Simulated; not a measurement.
**CrB2 (P6/mmm): the held moment from field and pressure**

```xyz
3
Lattice="2.9700 0.0000 0.0000 -1.4850 2.5721 0.0000 0.0000 0.0000 3.0700" Properties=species:S:1:pos:R:3 pbc="T T T"
Cr    0.0000    0.0000    0.0000
B     0.0000    1.7147    1.5350
B     1.4850    0.8574    1.5350
```

The geometry is a structure as deposited in COD, held fixed and not relaxed.

Settings: LDA, 13×13×11 k mesh, Fermi–Dirac smearing of 0.03 eV. PAW means the program on its default frozen-core files. Site moments are integrated in spheres about the atoms. Start moments (μB): Cr1 3.

The free run ends with 0.86 μB per cell. Further runs hold the cell's moment M by two Fermi levels; B is half their difference over μB, positive where the field raises M. Some of them:

```json
{"M (μB/cell)": "0.52", "B (T)": "-597", "ΔF over the free run (meV/cell)": "7.4", "pressure (GPa)": "-21.0"}
{"M (μB/cell)": "0.69", "B (T)": "-388", "ΔF over the free run (meV/cell)": "1.7", "pressure (GPa)": "-20.5"}
{"M (μB/cell)": "1.12", "B (T)": "769", "ΔF over the free run (meV/cell)": "6.1", "pressure (GPa)": "-18.5"}
```

**Question.** Another run of the series gave B (T) = -160, ΔF over the free run (meV/cell) = 0.4, pressure (GPa) = -20.1. Which moment was held?
A. 0.17
B. 0.35
C. 0.78
D. 0.99

**Answer.** C. M (μB/cell) = 0.78.

**Question.** Another run of the series gave B (T) = 437, ΔF over the free run (meV/cell) = 1.4, pressure (GPa) = -19.2. Which moment was held?
A. 0.35
B. 0.99
C. 0.17
D. 0.78

**Answer.** B. M (μB/cell) = 0.99.

The whole series:

```
M (μB/cell)  B (T)  ΔF over the free run (meV/cell)  pressure (GPa)
       0.17   -355                             18.8           -21.8
       0.35   -612                             13.3           -21.5
       0.52   -597                              7.4           -21.0
       0.69   -388                              1.7           -20.5
       0.78   -160                              0.4           -20.1
       0.99    437                              1.4           -19.2
       1.12    769                              6.1           -18.5
```

The PAW files were made with PBE; the program remakes their cores once for the run's functional and then keeps them frozen. The runs typed with the search for lower states off end where their start leads. These are results for the start and cell typed. The real compound can order otherwise, in a larger cell, or not at all, since semilocal functionals without spin fluctuations often overstate magnetism; near a collapse of the moment, mesh and smearing move it by tens of per cent.

Cost: 8 timed runs behind this (inputs of 3 atoms) took 4 to 6.4 s of wall time each (median 5.1 s), on 2 threads of Arm Neoverse V1. Launch command: `dft run input.yaml --threads 2 --pin off --max-ram 6144MiB --backend cpu --events-out ev --progress --plain --runs-dir out`. The hosts were shared, so the times are rough. The program was a development build.
